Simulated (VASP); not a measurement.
Input of a VASP 6.6.1 run:

Contents of INCAR:

```
ALGO = Fast
EDIFF = 1E-6
ENCUT = 520
GGA = PS
ISIF = 2
ISMEAR = -1
LASPH = True
LCHARG = False
LREAL = Auto
LWAVE = False
NBANDS = 64
NELM = 100
PREC = Accurate
SIGMA = 0.0431
```

KPOINTS

```
Automatic mesh
0
Gamma
  2 2 2
  0.5 0.5 0.5
```

Contents of POSCAR:

```
Si2N2O
1.0
    0.0000000000      5.6079312372      0.0000000000
    4.5339046938      2.8039656186     -4.9447426385
   -4.5339046938      2.8039656186     -4.9447426385
Si N O
8 8 4
Direct
    0.8117450307      0.6004064220      0.0282916170
    0.3167060871      0.0839755520      0.5402090063
    0.7520567900      0.9876041219      0.1405221342
    0.2635089445      0.4974969481      0.6370173048
    0.8116095093      0.2395169723      0.3907552639
    0.3283081690      0.7286023990     -0.1060860771
    0.7734459133      0.3377118319      0.7740805104
    0.2540914952      0.8434628649      0.2817144004
    0.9303775533      0.4836253280      0.8115391463
    0.4510509915      0.9591857153      0.3221121121
    0.4664623738      0.2773922131      0.4963758634
    0.9772224466      0.7722797780      0.0117889356
    0.9465686541      1.0234032341      0.2674696114
    0.4577019573      0.5078447341      0.7719658572
    0.4715956792      0.7165315336      0.0771065355
    0.9832640051      0.2050663362      0.5603828038
    0.3729701351      0.9249667210      0.7349702261
    0.8531711600      0.4326000462      0.2343106994
    0.1740965849      0.7037430676      0.4924560943
    0.7133022013      0.1833887004     -0.0249290883
```

Potentials or basis: VASP PAW PBE potentials, release 64 (Si, N, O).

Launch:

```console
$ cat potpaw_PBE.64/Si/POTCAR potpaw_PBE.64/N/POTCAR potpaw_PBE.64/O/POTCAR > POTCAR
$ mpirun -np 1 vasp_std > vasp.out
```

(1) What does it give for the band gap on the k mesh?

(2) Predict the largest force.

(3) Predict the pressure.

## Answers

(1) 5.18 eV, direct.

(2) 2.871 eV/Å.

(3) -7.8 GPa.

Caveat: the k mesh is coarse (spacing up to 0.64 Å⁻¹), so the values aren't converged; the PAW data sets were made with another functional, which shifts forces and pressure a little.

The PBEsol single point behind this (20 atoms in its input) took 2.2 min on one MPI rank of Intel Xeon 6975P-C (Granite Rapids). The host was shared with other jobs.
